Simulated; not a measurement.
The system is HfS2.

```
Hf S
1.0
     3.63966    0.00000    0.00000
    -1.81983    3.15204    0.00000
     0.00000    0.00000    6.05556
Hf S
1 2
Direct
  0.00000 0.00000 0.00000
  0.33333 0.66667 0.23605
  0.66667 0.33333 0.76395
```

The cell is a database's computed one.

Base run:

* Program: an electronic-structure code
* Functional: PBEsol
* Potentials or basis: built-in PAW
* Cutoff: 420 eV (not typed: the program's choice for these potentials)
* k mesh: 8 × 8 × 5
* Occupations: fixed
* Spin: no spin polarisation

Its results: band gap on the k mesh 1.11 eV, indirect (least direct gap 1.83 eV); electronic dielectric tensor (diagonal) 10.19, 10.19, 4.70.

The run is repeated on the same cell with these changes: functional from PBEsol to LDA. What comes out?

Band gap on the k mesh 1.04 eV, indirect (least direct gap 1.76 eV); electronic dielectric tensor (diagonal) 10.58, 10.58, 4.83.

Caveats: odd divisions of the mesh miss points on the zone boundary, where band edges often lie, so the gap on the mesh can be too wide; spin-orbit coupling is left out, which moves the levels of the heavy elements.

A k mesh can miss the band edges.

Cost: two timed runs behind this (inputs of 3 atoms) took 2.4 min of wall time each, on 2 threads of Intel Xeon at 2.7 GHz. Launch command: `dft run input.yaml --threads 2 --pin off --max-ram 5632MiB --backend cpu --events-out ev --progress --plain --runs-dir out`. The hosts were shared with other jobs. The program was a development build.
